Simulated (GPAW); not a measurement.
Set up this calculation in GPAW 26.7.0, as an ASE script.

| Quantity | Value |
| --- | --- |
| Task | equation of state |
| Functional | PBE |
| Potentials or basis | GPAW PAW data sets (gpaw-data 1.2.1) |
| Basis | fd |
| Grid spacing | 0.16 Å |
| k mesh | 6 × 6 × 6 |
| Occupations | fermi-dirac, width 0.05 eV |
| Spin | no spin polarisation |
| Maxiter | 150 |
| Eos scales | [0.94, 0.96, 0.98, 1.0, 1.02, 1.04, 1.06] |

The structure of CdTe lies in CdTe.cif:

```cif
data_CdTe
_cell_length_a 4.53255447
_cell_length_b 4.53255447
_cell_length_c 4.53255447
_cell_angle_alpha 60.00000000
_cell_angle_beta 60.00000000
_cell_angle_gamma 60.00000000
_space_group_name_H-M_alt 'P1'
_space_group_name_Hall 'P 1'
_space_group_IT_number 1
loop_
_space_group_symop_operation_xyz
'x,y,z'
loop_
_atom_site_label
_atom_site_type_symbol
_atom_site_symmetry_multiplicity
_atom_site_Wyckoff_symbol
_atom_site_fract_x
_atom_site_fract_y
_atom_site_fract_z
_atom_site_occupancy
Te1 Te 1 a 0.7500000000 0.7500000000 0.7500000000 1
Cd1 Cd 1 a 0.0000000000 0.0000000000 0.0000000000 1
```

The input as run:

run.py

```python
from ase.eos import EquationOfState
from ase.io import Trajectory, read
from ase.units import GPa
from gpaw import GPAW

atoms = read('CdTe.cif')

traj = Trajectory('eos.traj', 'w')
volumes, energies = [], []
for x in [0.94, 0.96, 0.98, 1.0, 1.02, 1.04, 1.06]:
    a = atoms.copy()
    a.set_cell(atoms.cell * x**(1 / 3), scale_atoms=True)
    calc = GPAW(mode='fd',
                h=0.16,
                xc='PBE',
                kpts={'size': (6, 6, 6), 'gamma': True},
                occupations={'name': 'fermi-dirac', 'width': 0.05},
                nbands=18,
                convergence={'density': 1e-05, 'energy': 1e-05},
                maxiter=150,
                txt=f'eos-{x:.2f}.txt')
    a.calc = calc
    energies.append(a.get_potential_energy(force_consistent=True))
    volumes.append(a.get_volume())
    calc.write(f'eos-{x:.2f}.gpw')
    traj.write(a)
    print(f'{x:.2f} {volumes[-1]:10.4f} A^3 {energies[-1]:14.6f} eV', flush=True)

v0, e0, B = EquationOfState(volumes, energies, eos='birchmurnaghan').fit()
print(f'V0 = {v0:.4f} A^3, E0 = {e0:.6f} eV, B0 = {B / GPa:.2f} GPa')
```

Potentials or basis: GPAW PAW data sets (gpaw-data 1.2.1), fd.

The run is started by

```console
$ OMP_NUM_THREADS=1 python run.py
```

Results of the run:

The equilibrium volume is 36.19 Å³/atom (rough: see the caveat) and the bulk modulus is 35 GPa (rough).

Caveat: the minimum lies near or beyond the end of the volumes run.

It took 3.5 min on 1 thread of Arm Neoverse V1, on a shared host, peak memory 0.59 GiB.
